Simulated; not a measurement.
Input and command of a plane-wave DFT calculation:

```yaml
crystal:
  lattice:
    - [5.1013332021, 0.0, 0.0]
    - [-2.550666601, 4.4178841462, 0.0]
    - [0.0, 0.0, 4.1414489032]
  atoms:
    - { symbol: Cu, position: [0.0, 0.0, 0.0] }
    - { symbol: Pd, position: [0.3333333333, 0.6666666667, 0.0] }
    - { symbol: Pd, position: [0.6666666667, 0.3333333333, 0.0] }
    - { symbol: Pd, position: [0.5, 0.0, 0.5] }
    - { symbol: Pd, position: [0.5, 0.5, 0.5] }
    - { symbol: Pd, position: [0.0, 0.5, 0.5] }
basis:
  ecutwfc: 420
kpoints:
  mp_grid: { grid: [6, 6, 4] }
hamiltonian:
  xc: pbesol
scf:
  occupations: { method: gaussian, width: 0.1 }
output:
  forces: true
  stress: true
  eigenvalues: true
```

```bash
dft run input.yaml --threads 1 --pin off --max-ram 2560MiB --backend cpu --events-out ev --progress --plain --runs-dir out
```

Processor: Arm Neoverse V2, 1 thread, on a host shared with other jobs.

Q: How long does it run, and how much memory does it take?

A: About 6.6 s on 1 thread of Arm Neoverse V2 (shared host), peak memory 0.4 GiB. It solves 66 bands at 21 k points (the mesh reduced by symmetry) with about 1843 plane waves, in 9 SCF iterations.
